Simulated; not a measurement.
Crystal: CaSb2.

```
CELL_PARAMETERS angstrom
4.69673 0.00000 0.00000
0.00000 4.27080 0.00000
-2.02930 0.00000 8.76930
ATOMIC_POSITIONS crystal
Sb 0.95001 0.75000 0.38303
Sb 0.04999 0.25000 0.61697
Sb 0.19961 0.75000 0.98053
Sb 0.80039 0.25000 0.01947
Ca 0.59071 0.75000 0.71222
Ca 0.40929 0.25000 0.28778
```

The cell is a database's computed one.

```yaml
Program: an electronic-structure code
Task: relaxation of cell and atoms
Functional: revPBE
Dispersion: D3(BJ)
Potentials_or_basis: built-in PAW
Cutoff: "420 eV (not typed: the program's choice for these potentials)"
k_mesh: 6 × 6 × 3
Occupations: fermi-dirac, width 0.05 eV
Spin: no spin polarisation
```

At the start: volume 29.32 Å³/atom.

Task: Where does the relaxation end?

Result: It ends after 7 steps and the volume is 26.31 Å³/atom (-10.2 %); space group Cmcm (No. 63, to 0.05 Å).

The path:
```csv
step,energy change (eV),largest force (eV/Å),volume (Å³)
1,0.0000,0.3627,175.90
2,-0.2177,0.2738,159.14
3,-0.2678,0.1308,158.11
4,-0.2798,0.1130,157.81
5,-0.2836,0.0158,157.74
6,-0.2841,0.0047,157.88
7,-0.2812,0.0048,157.88
```

Final structure:
```cif
data_structure
_symmetry_space_group_name_H-M 'P 1'
_symmetry_Int_Tables_number 1
_cell_length_a 4.5100
_cell_length_b 4.2605
_cell_length_c 8.5194
_cell_angle_alpha 90.000
_cell_angle_beta 105.324
_cell_angle_gamma 90.000
_cell_volume 157.88
loop_
_atom_site_label
_atom_site_type_symbol
_atom_site_fract_x
_atom_site_fract_y
_atom_site_fract_z
_atom_site_occupancy
Sb1 Sb 0.93550 0.75000 0.37362 1
Sb2 Sb 0.06450 0.25000 0.62638 1
Sb3 Sb 0.24406 0.75000 0.98790 1
Sb4 Sb 0.75594 0.25000 0.01210 1
Ca1 Ca 0.60148 0.75000 0.70172 1
Ca2 Ca 0.39852 0.25000 0.29828 1
```

Caveat: the plane-wave basis is chosen anew once the cell has moved, so the energies of steps on either side of that aren't comparable; the PAW data sets come from PBE, with cores solved anew for the run's functional, which leaves a small shift of forces and pressure.

The revPBE+D3(BJ) cell relaxation behind this (6 atoms in its input) took 2.7 min of wall time on 2 threads of AMD EPYC 7571, with a peak memory of 0.65 GiB. Launch command: `dft run input.yaml --threads 2 --pin off --max-ram 5632MiB --backend cpu --events-out ev --progress --plain --runs-dir out`. The host was shared, and the program was a development build.
